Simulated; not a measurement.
## LaN: the effect of functional

Crystal: LaN.

```
La N
1.0
     4.48801    0.00000    0.00000
     0.00000    4.48801    0.00000
     0.00000    0.00000    3.78098
La N
2 2
Cartesian
  0.0000 2.2440 2.7923
  2.2440 0.0000 0.9887
  0.0000 0.0000 0.0000
  2.2440 2.2440 0.0000
```

The cell comes from a database or a generator and needn't be the stable form of this composition.

The cell isn't the ideal one: volume scaled by 1.02.

Alike in all runs:

| Item | Value |
| --- | --- |
| Program | unnamed code |
| Task | single point |
| Potentials or basis | all-electron LAPW, scalar-relativistic |
| Cutoff | 228 eV (chosen from the basis error) |
| Basis error allowed | 0.002 eV/atom |
| k mesh | 6 × 6 × 7 |
| Occupations | fermi-dirac, width 0.05 eV |
| Spin | no spin polarisation |

| functional | gap on the mesh (eV) | pressure (GPa) | largest force (eV/Å) |
| --- | --- | --- | --- |
| LDA | ? | ? | ? |
| PBEsol | 1.60 | -6.0 | 0.36 |
| r2SCAN | 2.00 | -3.0 | 0.21 |

**Question.** What does the run with functional LDA give?

**Answer.** gap on the mesh 1.57 eV; pressure -8.5 GPa; largest force 0.46 eV/Å.

Caveats: spin-orbit coupling is left out, which moves the levels of the heavy elements; an odd mesh through Γ misses points on the zone boundary, where band edges often lie.

Wall time of the runs with 4 atoms in the input: PBEsol single point, 11 s on 4 threads of AMD EPYC 7R43 (Zen 3); LDA single point, 20 s on 4 threads of Intel Xeon at 2.5 GHz (Skylake/Cascade Lake); r2SCAN single point, 22 s on 4 threads of Intel Xeon at 2.5 GHz (Skylake/Cascade Lake). This isn't a like-for-like benchmark. The hosts were shared with other jobs. The program was a development build.
